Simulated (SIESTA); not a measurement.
**Si under changes of volume**

One of the cells (20.165 Å³/atom); the others are scaled copies at fixed shape and fractional positions:

```
Si
1.0
     0.00000    2.72185    2.72185
     2.72185    0.00000    2.72185
     2.72185    2.72185    0.00000
Si
2
Direct
  0.50000 0.50000 0.50000
  0.75000 0.75000 0.75000
```

```yaml
Program: SIESTA 5.4.2
Functional: LDA
Potentials_or_basis: PseudoDojo 0.4 standard (LDA files)
Basis: DZP (energy shift 0.003 Ry)
Grid_cutoff: 500 Ry
Energy_shift: 0.003 Ry
k_mesh: 8 × 8 × 8
Occupations: fermi-dirac, width 0.05 eV
Spin: no spin polarisation
```

| volume (Å³/atom) | energy over the lowest point (meV/atom) | pressure (GPa) | gap on the mesh (eV) |
| --- | --- | --- | --- |
| 18.955 | 14.39 | 5.1 | 0.44 |
| 19.358 | 4.44 | 2.8 | 0.47 |
| 19.761 | 0.00 | 0.8 | 0.50 |
| 20.165 | ? | ? | ? |
| 20.568 | 5.49 | -2.8 | 0.56 |
| 20.971 | 14.50 | -4.3 | 0.58 |
| 21.375 | 27.14 | -5.7 | 0.61 |

Q: What does the run at 20.165 Å³/atom give?

A: Energy over the lowest point 0.51 meV/atom; pressure -1.1 GPa; gap on the mesh 0.53 eV.

Worked out: A Birch-Murnaghan fit of order 3 (a polynomial in V^(-2/3)) to the other rows has its minimum at 19.92 Å³/atom with B0 = V·E''(V) = 93 GPa and B' = 4.2. It gives 0.52 meV/atom at 20.165 Å³/atom, against the run's 0.51, and -dE/dV = -1.1 GPa, against -1.1. A straight line through the other rows of the gap, of slope 1.41 eV per unit of ln V, gives 0.53 eV, against the run's 0.53.

Energies are extrapolated to zero smearing.

Caveats: the basis of atomic orbitals isn't converged, which shifts pressures, moduli and gaps.

A mesh can miss the band edges.

Timing: 7 timed runs behind this (LDA single point; inputs of 2 atoms) took 21 to 25 s of wall time each (median 23 s), on one thread of Intel Xeon Platinum 8488C (Sapphire Rapids). Launch command of the longest: `siesta < Si.fdf > Si.out 2>&1`. The hosts were shared, so the times are rough.
